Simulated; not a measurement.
# MnRh (Pm-3m): ferro- and antiferromagnetic starts

Geometry: a structure as deposited in COD, repeated to hold the magnetic orders; nothing is relaxed.

The runs share PBE, 8×12×8 k mesh, Fermi–Dirac smearing of 0.05 eV. PAW means the program on its default frozen-core files; LAPW is all-electron LAPW. Site moments are integrated in spheres about the atoms, whose radii differ between the methods.

Input of the first run:

```yaml
crystal:
  lattice:
    - [0.0, 3.044, 3.044]
    - [3.044, 0.0, 0.0]
    - [0.0, 3.044, -3.044]
  atoms:
    - { symbol: Mn, position: [0.0, 0.0, 0.0], spin: 4.0 }
    - { symbol: Mn, position: [0.5, 0.0, 0.5], spin: 4.0 }
    - { symbol: Rh, position: [0.5, 0.5, 0.0] }
    - { symbol: Rh, position: [0.0, 0.5, 0.5] }
magnetization:
  spin_polarized: true
kpoints:
  mp_grid: { grid: [8, 12, 8] }
scf:
  occupations: { method: fermi_dirac, width: 0.05 }
  lower_state_search: "off"
hamiltonian:
  xc: pbe
  pseudopotentials: { kind: paw }
output:
  forces: true
  stress: true
  eigenvalues: true
  populations: true
```

Command: `dft run input.yaml --threads 2 --pin off --max-ram 6144MiB --backend cpu --events-out ev --progress --plain --runs-dir out`

The input for «start Mn1↑ Mn2↓» by LAPW differs from it in these lines, output keys apart:

```diff
-    - { symbol: Mn, position: [0.5, 0.0, 0.5], spin: 4.0 }
+    - { symbol: Mn, position: [0.5, 0.0, 0.5], spin: -4.0 }
-  pseudopotentials: { kind: paw }
+  pseudopotentials: { kind: all_electron, lapw: { basis_error: 0.001 } }
```

Energies count from the run that starts all moments parallel. Patterns list the atoms that start with 0.5 μB or more.

```csv
start,ΔF PAW (meV/atom),ΔF LAPW (meV/atom),"largest moment, PAW (μB)","M, PAW (μB/cell)","order at the end, PAW","P, PAW (GPa)"
"Mn1↑, Mn2↑",0.0,0.0,3.48,8.21,kept,-2.0
"Mn1↑, Mn2↓",?,+5.9,?,0.00,kept,-1.9
no spin polarisation,+636.8,–,0.00,0.00,–,-19.3
```

Give the missing entry: row "Mn1↑, Mn2↓", column "ΔF PAW (meV/atom)".

+5.1.

Give the missing entry: row "Mn1↑, Mn2↓", column "largest moment, PAW (μB)".

3.57.

Map the PAW energies of the orders that kept their pattern on E = −Σ J s_i s_j over ordered pairs, with couplings only between Mn atoms 3.04 Å apart. What J follows?

Per Mn atom, ΔE = Σ J·(n_parallel state − n_order), where n is the mean of Σ s_i s_j over a shell: Mn1↑, Mn2↓ has ΔE = +10.2 meV and Δn = 8.0. This gives J(3.04 Å) = +1.27 meV, which fits exactly since there are as many orders as couplings. All other shells are lumped into these numbers, so they are effective couplings.

The lowest of these ends as follows. Site moments (μB): Mn1 3.48, Mn2 3.48, Rh3 0.53, Rh4 0.53. Cell moment 8.21 μB. Orders of other supercells weren't tried and can lie lower.

The runs typed with the search for lower states off end where their start leads. The magnetic state is the one that this cell and start allow. It needn't be the compound's measured order, which may need a larger cell or be absent.

Timing: 5 timed runs behind this (inputs of 4 atoms) took 5.5 s to 2.8 min of wall time each (median 25 s), on 2 threads of Arm Neoverse V2. The hosts were shared, and the program was a development build.
